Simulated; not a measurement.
**Al6Ru: do energies and stresses tell the same story?**

Method: DFT PBE, scalar-relativistic, plane waves, PAW.

Cutoff 420 eV; k points 8×8×4 on the computed 14-atom cell (Γ-centred); Gaussian smearing, width 0.10 eV; no spin polarisation.

Relaxed cell: Cmcm, a = 7.495 Å, b = 6.580 Å, c = 9.019 Å, α = 90.00°, β = 90.00°, γ = 90.00°, 14 atoms in the primitive cell. Whether it is the stable form of this composition wasn't checked.

Energies at zero smearing and pressures from the stress tensor, at volumes with shape and atoms relaxed:
| V (Å³/atom) | E − E(first) (meV/atom) | P (GPa) |
| --- | --- | --- |
| 13.979 | 0.00 | 18.61 |
| 14.456 | -46.48 | 12.81 |
| 14.932 | -77.01 | 7.85 |
| 15.409 | -93.91 | 3.62 |
| 15.885 | -99.18 | 0.01 |
| 16.362 | -94.52 | -3.06 |
| 16.838 | -81.44 | -5.67 |
| 17.474 | -53.06 | -8.53 |

Task: Check P = −dE/dV between neighbouring volumes, and get the bulk modulus from the pressures alone.

Result: With 1 eV/Å³ = 160.2 GPa:
```
middle V (Å³/atom)  −ΔE/ΔV (GPa) mean P (GPa)
            14.217        15.627        15.709
            14.694        10.263        10.330
            15.170         5.681         5.738
            15.647         1.771         1.817
            16.124        -1.564        -1.525
            16.600        -4.399        -4.366
            17.156        -7.157        -7.102
```

The two differ by 0.08 GPa at most. The mean of two end pressures misses the average over a step by about ΔV² P″/12, up to 0.08 GPa here; with that taken off 0.01 GPa remains. Around V = 15.885 Å³/atom, the two neighbours give B = −V ΔP/ΔV = 15.885 × 6.68 / 0.953 = 111.4 GPa, against B0 = 110.5 GPa from the Birch–Murnaghan fit of the energies.

Cost: 9 runs of about 59 core-minutes in all, on Intel Xeon Processor @ 2.50GHz (Skylake/Cascade Lake) (shared hosts).